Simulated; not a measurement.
# TiRh3: how well frozen cores do, part 2 of 2

The same cell of TiRh3 is computed with full-potential LAPW, PAW with frozen cores and all-electron PAW on datasets made for the crystal, to set the results side by side.

DFT PBE; a database cell (COD). «Crystal datasets» are all-electron PAW datasets made for this crystal. Earlier steps stand in the parts before.

## Step 3: PAW with frozen cores

The input, input.yaml:

```yaml
crystal:
  lattice:
    - [3.822, 0.0, 0.0]
    - [0.0, 3.822, 0.0]
    - [0.0, 0.0, 3.822]
  atoms:
    - { symbol: Ti, position: [0.0, 0.0, 0.0] }
    - { symbol: Rh, position: [0.0, 0.5, 0.5] }
    - { symbol: Rh, position: [0.5, 0.0, 0.5] }
    - { symbol: Rh, position: [0.5, 0.5, 0.0] }
kpoints:
  mp_grid: { grid: [9, 9, 9] }
  band_path:
    path:
      - [0.0, 0.0, 0.0]
      - [0.0, 0.5, 0.0]
      - [0.5, 0.5, 0.0]
      - [0.0, 0.0, 0.0]
      - [0.5, 0.5, 0.5]
      - [0.0, 0.5, 0.0]
      - [0.5, 0.5, 0.5]
      - [0.5, 0.5, 0.0]
    npoints: 8
scf:
  occupations: { method: fermi_dirac, width: 0.08 }
hamiltonian:
  xc: pbe
  pseudopotentials: { kind: paw }
output:
  forces: true
  stress: true
  eigenvalues: true
  efg: { contact_densities: true }
  populations: true
  bader: true
  dos: { projected: true, de: 0.2, e_range: [-14, 8] }
```

The program printed:

```text
Rh: output.efg is read without spin–orbit coupling, which moves field gradients at and beside such atoms by some per cent and up to a factor of two; PAW files take it under magnetization.noncollinear and magnetization.spin_orbit
Engine: dft
Pseudopotentials: kind: paw
Pseudopotential: Ti, paw, valence charge 12, recommended cutoff 420 eV (normal)
Pseudopotential: Rh, paw, valence charge 17, recommended cutoff 420 eV (normal)
Functional definition: PBE
  parameter kappa = 0.804
  parameter beta = 0.06672455060314922
  exchange = pbe_x(kappa = kappa, mu = beta*pi^2/3)
  correlation = pbe_c(beta = beta)
Crystal: 4 atoms, lattice volume = 55.831 Å³
Basis set: ecut = 420 eV, 1045 PW (Γ), exchange–correlation on 54×54×54 points (8 copies of the dense FFT grid, shifted against one another)
Bands: 38, of which v1, the nominal top of the filled ones, is band 32 counted from 1 (31 counted from 0)
Symmetry: 48 space group operations
Space group: Pm-3m (ITA 221), of the structure as read, at distance tolerance 3.8e-5 Å
k-points: 35 of 729
Non-local potential: Ti, projectors of the file, l = 0: 3, l = 1: 2, l = 2: 3, l = 3: 1
Non-local potential: Rh, projectors of the file, l = 0: 3, l = 1: 2, l = 2: 2, l = 3: 1
PAW form: soft (Blöchl's): semilocal exchange-correlation on the pseudo side does not see the compensation charge
PAW one-centre angular grid: Ti, 590 points (default); XC on 64 Gauss nodes
PAW one-centre angular grid: Rh, 590 points (default); XC on 64 Gauss nodes
Initial density: superposition of atomic densities (neutral atoms: chi_scale 0, normalization atom), corrected by the library's trained network
Initial wavefunctions: pseudopotential atomic-orbital guess
Functional: x = pbe(κ = 0.804, μ = 0.2195149727645171), c = pbe(β = 0.06672455060314922)
SCF iter   1: F=—  HF=-21710.865083 eV  |F-HF|=—  |Δ(HF+E_count)|=         —  Δρ=8.81e-3  dr2=3.51e-2  ethr=1.77e-3  ⟨swp⟩=4.6  Hψ=4066  notcnv=0
preconditioner: auto → Kerker (q_TF=auto, 2.784 Å⁻¹)  [metal: Δε(μ)=0.019 eV  Ē_g=4.614 eV  σ=0.080 eV  W_gap=0.06  n_scr=18 (ndim 8)  ℏωp=27.7 eV  f_vac=0.000  D(μ)=3.62/eV (n_scr^D=32)]
SCF iter   2: F=—  HF=-21710.865841 eV  |F-HF|=—  |Δ(HF+E_count)|=   7.58e-4  Δρ=4.66e-3  dr2=1.09e-2  ethr=5.57e-5  ⟨swp⟩=1.2  Hψ=1634  notcnv=0
SCF iter   3: F=—  HF=-21710.864907 eV  |F-HF|=—  |Δ(HF+E_count)|=   9.33e-4  Δρ=4.79e-4  dr2=1.05e-4  ethr=1.74e-5  ⟨swp⟩=1.5  Hψ=1368  notcnv=0
SCF iter   4: F=—  HF=-21710.864910 eV  |F-HF|=—  |Δ(HF+E_count)|=   2.84e-6  Δρ=1.45e-4  dr2=8.96e-6  ethr=1.66e-7  ⟨swp⟩=2.1  Hψ=1913  notcnv=0
SCF iter   5: F=—  HF=-21710.864831 eV  |F-HF|=—  |Δ(HF+E_count)|=   7.89e-5  Δρ=3.94e-5  dr2=6.78e-7  ethr=1.42e-8  ⟨swp⟩=2.7  Hψ=2399  notcnv=0
SCF iter   6: F=-21710.864831 eV  HF=-21710.864831 eV  |F-HF|=2.24e-8  |Δ(HF+E_count)|=   3.62e-8  Δρ=1.17e-5  dr2=7.38e-8  ethr=1.59e-10  ⟨swp⟩=4.4  Hψ=4324  notcnv=0
SCF 1 converged in 6 iterations: F = -21710.864831 eV  dr2 = 7.38e-8
NSCF: frozen V_eff on 57 k-points
SCF converged after 6 iterations
Free energy (F): -21710.864831 eV
Harris-Foulkes:  -21710.864831 eV  (|F-HF|=2.24e-8)
Internal energy: -21710.788151 eV  (E = F + TS)
E sigma→0 (E₀):  -21710.826491 eV
Entropy (-TS):   -0.076680 eV (-19.170 meV/atom)
Fermi energy:    20.579329 eV
--- Per-component energies (eV) ---
  E_band       = -406.885187
  E_kinetic    = 1996.780084
  E_local      = -5579.486712  (includes V_loc(G=0)·N_el)
  E_nonlocal   = 1069.791824
  E_hartree    = 2025.557898
  E_xc         = -765.999115
  E_vxc        = -961.470966  (∫ρ·V_xc dr)
  E_paw        = -11807.839751  (= ΣΔE_a)
  E_vpaw       = -983.610279  (= ΣTr[D̂ρ^β])
  E_aug_tail   = 0.002721  (compensation charges beyond the density's cutoff)
  E_ewald      = -8649.595100
  E_smearing   = -0.076680  (= −TS)
  E_closure    = -0.000000  (closes the sum)
  Σ components = -21710.864831   (vs F -21710.864831, Δ=0.00e0)
--- Forces (eV/Å), atoms counted from 1 ---
  atom   1  Ti     0.00000000     0.00000000    -0.00000000
  atom   2  Rh     0.00000000    -0.00000000     0.00000000
  atom   3  Rh     0.00000000    -0.00000000     0.00000000
  atom   4  Rh    -0.00000000    -0.00000000     0.00000000
  max |Σ_I F_I| component: 9.39e-29 eV/Å
--- Stress (GPa, compression-positive) ---
        5.110762      -0.000000       0.000000
        0.000000       5.110762       0.000000
        0.000000       0.000000       5.110762
  P = ⅓ Tr σ = 5.1108 GPa (51.108 kbar)
--- PAW observables at the nuclei: V_zz in 10²¹ V/m², potentials from the cell's mean, atoms counted from 1 ---
  atom   1  Ti V_zz =    -0.000000   η = 0.0000   by run symmetry: forbidden
            electrostatic potential = -2539.561876 V   contact ρ = 56791.294976 e/Å³
  atom   2  Rh V_zz =    -3.372489   η = 0.0000   by run symmetry: allowed
            electrostatic potential = -7027.856177 V   contact ρ = 789897.492077 e/Å³
  atom   3  Rh V_zz =    -3.372489   η = 0.0000   by run symmetry: allowed
            electrostatic potential = -7027.856177 V   contact ρ = 789897.492077 e/Å³
  atom   4  Rh V_zz =    -3.372489   η = 0.0000   by run symmetry: allowed
            electrostatic potential = -7027.856177 V   contact ρ = 789897.492077 e/Å³
--- Band table (eV; the first three rows and the last of 35) ---
  k-point 0: bands = ["-57.8652", "-57.7586", "-57.7586", "-36.3779", "-25.9485", "-25.9485", "-25.9485", "-25.6606", "-25.6606", "-25.6606", "-25.4749", "-25.4749", "-25.4749", "-12.6200", "-12.6200", "-12.6200", "13.2105", "14.7904", "15.1853", "15.1853", "15.4590", "15.4590", "15.4590", "18.4737", "18.4737", "18.4737", "20.3283", "20.3283", "21.3710", "21.8544", "21.8544", "21.8544", "23.2082", "23.2082", "23.8507", "23.8507", "23.8507", "24.1779"]
  k-point 1: bands = ["-57.8624", "-57.7614", "-57.7585", "-36.3780", "-25.9403", "-25.9403", "-25.9350", "-25.6631", "-25.6631", "-25.6615", "-25.4897", "-25.4808", "-25.4808", "-12.6247", "-12.6211", "-12.6211", "13.3739", "14.8955", "15.2622", "15.3127", "15.5216", "15.5618", "15.5618", "18.3736", "18.5303", "18.5303", "20.2004", "20.3505", "21.2411", "21.3284", "21.3284", "21.8548", "22.9627", "23.1233", "23.2291", "23.2291", "23.6972", "23.8455"]
  k-point 2: bands = ["-57.8543", "-57.7694", "-57.7585", "-36.3784", "-25.9176", "-25.9176", "-25.8958", "-25.6712", "-25.6712", "-25.6637", "-25.5318", "-25.4959", "-25.4959", "-12.6365", "-12.6238", "-12.6238", "13.8423", "15.1866", "15.4666", "15.6724", "15.7013", "15.8664", "15.8664", "18.1006", "18.6697", "18.6697", "19.8486", "20.3124", "20.3124", "20.3954", "20.8711", "21.8557", "21.9188", "22.6379", "22.6379", "22.9184", "23.0564", "23.8334"]
  k-point 34: bands = ["-57.7957", "-57.7925", "-57.7925", "-36.3758", "-26.0785", "-25.9081", "-25.9074", "-25.9074", "-25.5085", "-25.5085", "-25.5042", "-25.4902", "-25.4902", "-12.6348", "-12.6329", "-12.6329", "15.2375", "15.2933", "15.3682", "15.3682", "17.6904", "17.6904", "17.8095", "18.3260", "18.5051", "18.5051", "18.9797", "18.9797", "20.6558", "20.6558", "21.0363", "21.3900", "21.4326", "22.1506", "22.1506", "23.0455", "23.0455", "23.5494"]
--- Löwdin populations: 4 sites ---
  site symbol       q [e]
     0     Ti     11.5876
     1     Rh     17.0029
     2     Rh     17.0029
     3     Rh     17.0029
  spilling = 0.006407 (of n_electrons = 63.000000)
--- Bader charges: 4 sites ---
  site symbol  charge [e]  shift [e]
     0     Ti      1.4570     0.0049
     1     Rh     -0.4857     0.0016
     2     Rh     -0.4857     0.0016
     3     Rh     -0.4857     0.0016
  estimated error of the sums over rays = 2.8e-4 e
```

It took 18 s on 1 thread, shared host.

Result: pressure 5.11 GPa; no gap; Vzz Ti1 0 (by symmetry or below 0.004), Rh2 -3.37 (η = 0.00) (10²¹ V/m²).

```
atom  Bader charge (e)  basin volume (Å³)
 Ti1             +1.46               9.10
 Rh2             -0.49              15.58
```

## Step 4: All-electron PAW on datasets made for the crystal

Changes to input.yaml since step 3:

```diff
@@ -27,3 +27,3 @@
   xc: pbe
-  pseudopotentials: { kind: paw }
+  pseudopotentials: { kind: all_electron, datasets: crystal }
 output:
@@ -33,4 +33 @@
   efg: { contact_densities: true }
-  populations: true
-  bader: true
-  dos: { projected: true, de: 0.2, e_range: [-14, 8] }
```

The program printed, cut to the lines that bear on the results:

```text
[...]
band count auto-derived: 25 (N_el = 31.0; filled up to band 16; 20 by the electrons, moments and atoms)
Rh: output.efg is read without spin–orbit coupling, which moves field gradients at and beside such atoms by some per cent and up to a factor of two; PAW files take it under magnetization.noncollinear and magnetization.spin_orbit
[...]
Pseudopotentials: kind: all_electron
Pseudopotential: Ti, paw, valence charge 12, recommended cutoff 300 eV (normal), Koelling and Harmon's equation, gaussian nucleus
Pseudopotential: Rh, paw, valence charge 17, recommended cutoff 300 eV (normal), Koelling and Harmon's equation, gaussian nucleus
Functional definition: PBE
[...]
Crystal: 4 atoms, lattice volume = 55.831 Å³
Basis set: ecut = 300 eV, 691 PW (Γ), exchange–correlation on 48×48×48 points (8 copies of the dense FFT grid, shifted against one another)
[...]
       -0.000000       5.111269       0.000000
        0.000000       0.000000       5.111269
  P = ⅓ Tr σ = 5.1113 GPa (51.113 kbar)
  It holds what live shells' own plane waves past their cutoff add
--- PAW observables at the nuclei: V_zz in 10²¹ V/m², potentials from the cell's mean, atoms counted from 1 ---
  atom   1  Ti V_zz =    +0.000000   η = 0.0000   by run symmetry: forbidden
            electrostatic potential = -2539.443471 V   contact ρ = 56838.716008 e/Å³
  atom   2  Rh V_zz =    -3.420070   η = 0.0000   by run symmetry: allowed
            electrostatic potential = -7027.899920 V   contact ρ = 789926.851358 e/Å³
  atom   3  Rh V_zz =    -3.420070   η = 0.0000   by run symmetry: allowed
            electrostatic potential = -7027.899920 V   contact ρ = 789926.851355 e/Å³
  atom   4  Rh V_zz =    -3.420070   η = 0.0000   by run symmetry: allowed
            electrostatic potential = -7027.899920 V   contact ρ = 789926.851350 e/Å³
--- Band table (eV; the first three rows and the last of 35) ---
[... band rows left out ...]
[...]
```

It took 25 s on 1 thread, shared host.

This run gives: pressure 5.11 GPa; no gap; Vzz Ti1 0 (by symmetry or below 0.004), Rh2 -3.42 (η = 0.00) (10²¹ V/m²).

```
atom  contact density (e/Å³)
 Ti1                56838.72
 Rh2                789926.9
```

## Step 5: Side by side

| method | pressure (GPa) | Vzz Rh2 (10²¹ V/m²) | SCF cycles, all passes |
| --- | --- | --- | --- |
| LAPW | 5.11 | – | 12 |
| PAW | 5.11 | -3.37 | 6 |
| crystal datasets | 5.11 | -3.42 | 10 |

## Step 6: Outcome

This closing draws on all 2 parts.

```
           quantity                                           value
           pressure  LAPW 5.11, PAW 5.11, crystal datasets 5.11 GPa
         gap (LAPW)                                            none
Bader charges (PAW)                          Ti1 +1.46, Rh2 -0.49 e
```

At this geometry the cell is under compression of 5.1 GPa, so it would expand if let go. With 93 electrons in the bands of a cell, and no spin, a band must be partly filled: it is a metal at this level. Within 0.3 eV of the Fermi level the largest projected share is Rh 4d (65 %). The projection holds only the free atom's occupied shells (Ti 4s, Ti 3d, Rh 5s, Rh 4d in this range). The field gradient at Rh2, the largest by crystal datasets, is -3.37 by PAW and -3.42 by crystal datasets (10²¹ V/m²), within 5 %. Spin–orbit coupling is left out, which moves gradients at and beside heavy atoms by some per cent and at worst by a factor of two. PAW lies less than 0.01 GPa from LAPW in pressure. The price, with the outputs that each input asks for: 41 s for LAPW against 18 s for PAW, about 2.3 to one.
